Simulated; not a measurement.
# InSe: pressure and energy less free atoms as volume scale varies

Periodic Kohn-Sham DFT of a crystal at fixed atoms, scaled to volume_scale times the given cell; pressure positive in compression, energy less spherical unpolarised free atoms, largest_vzz the field gradient of largest size among the nuclei. The results are calculated, by an electronic-structure code.

The cell before it is scaled or strained (space group R3m, No. 160):
```
CELL_PARAMETERS angstrom
2.00000 1.15470 8.31670
-2.00000 1.15470 8.31670
0.00000 -2.30940 8.31670
ATOMIC_POSITIONS crystal
In 0.00000 0.00000 0.00000
In 0.11220 0.11220 0.11220
Se 0.61550 0.61550 0.61550
Se 0.83000 0.83000 0.83000
```

Settings of every row: method all-electron LAPW; functional PBE; relativity scalar; k mesh 7x7x7; filling fermi-dirac; smearing width 0.01 eV; basis error target 1 meV/atom; nucleus gaussian.

Atom start moment: 0 on all atoms.

Limits: a layered crystal: even scaling strains the bonds within the layers, so this curve is stiffer than the crystal under pressure; small gap, it may come from the mesh.

| row | volume scale | V (Å³/atom) | pressure (GPa) | energy less free atoms (eV/atom) |
| --- | --- | --- | --- | --- |
| 1 | 0.94 | 27.081 | 6.998 | -3.4685 |
| 2 | 0.96 | 27.657 | 5.484 | -3.4909 |
| 3 | 0.98 | 28.234 | 4.126 | -3.5081 |
| 4 | 0.99 | 28.522 | 3.5 | -3.515 |
| 5 | 1 | 28.81 | 2.908 | -3.5207 |
| 6 | 1.01 | 29.098 | ? | ? |
| 7 | 1.02 | 29.386 | 1.816 | -3.5292 |
| 8 | 1.04 | 29.962 | 0.837 | -3.5339 |
| 9 | 1.06 | 30.538 | -0.041 | -3.5353 |

Question: what pressure and energy less free atoms should row 6 give?

Worked fit of pressure. Take u = (V_r/V)^(2/3) − 1 with V_r = 28.666 Å³ an atom, which is twice the finite (Eulerian) strain; such expansions in the strain, on which the Birch-Murnaghan equation of state is built, carry the rest volume and the bulk modulus. The shown rows have u = 0.03865, 0.02418, 0.01017, 0.00336, -0.00333, -0.0164, -0.02905, -0.0413. Least squares give pressure = 3.2001 + 88.392 × u + 247.93 × u² + 190 × u³ GPa; a parabola predicts inner rows, each left out in turn, worse (root mean square 0.003 against 0.0011 GPa). The rows lie off it by 0.000, -0.001, 0.001, 0.000, 0.000, 0.000, 0.000, 0.000. The pressure vanishes at u = -0.0407, or V = 30.51 Å³ an atom, and there the bulk modulus at fixed shape and fractions is B = −V dP/dV = (2/3)(1 + u) dP/du = 44.2 GPa. Letting shape and atoms relax would as a rule lower it, by much in layered, chain or molecular crystals. The withheld row has u = -0.00992, so the fit gives 3.2001 + 88.392 × (-0.00992) + 247.93 × (-0.00992)² + 190 × (-0.00992)³ = 2.347 GPa.

The calculation gave 2.347 GPa. The fit meets it to the printed digit.

Worked fit of energy less free atoms. Take u = (V_r/V)^(2/3) − 1 with V_r = 28.666 Å³ an atom, which is twice the finite (Eulerian) strain; such expansions in the strain, on which the Birch-Murnaghan equation of state is built, carry the rest volume and the bulk modulus. The shown rows have u = 0.03865, 0.02418, 0.01017, 0.00336, -0.00333, -0.0164, -0.02905, -0.0413. Least squares give energy less free atoms = −3.51798 + 0.8584 × u + 10.776 × u² + 3.5 × u³ eV/atom; a parabola predicts inner rows, each left out in turn, worse (root mean square 6.2e-05 against 3.7e-05 eV/atom). All shown rows lie on it to the printed digit. Its lowest point lies at u = -0.0406, or V = 30.51 Å³ an atom, and the curvature there gives the bulk modulus at fixed shape and fractions, B = (4/9)(1 + u)² E″(u)/V = 44.5 GPa. Letting shape and atoms relax would as a rule lower it, by much in layered, chain or molecular crystals. The withheld row has u = -0.00992, so the fit gives −3.51798 + 0.8584 × (-0.00992) + 10.776 × (-0.00992)² + 3.5 × (-0.00992)³ = -3.5254 eV/atom.

The calculation gave -3.5254 eV/atom. The fit meets it to the printed digit.

Run times: 9 timed runs behind this (inputs of 4 atoms) needed 79 s to 2.8 min of wall time each (median 90 s), on one thread of various Arm Neoverse and Intel Xeon processors. Launch command: `dft run input.yaml --threads 1 --pin off --max-ram 4096MiB --backend cpu --events-out ev --progress --plain --runs-dir out`. The hosts were shared, and the program was a development build.
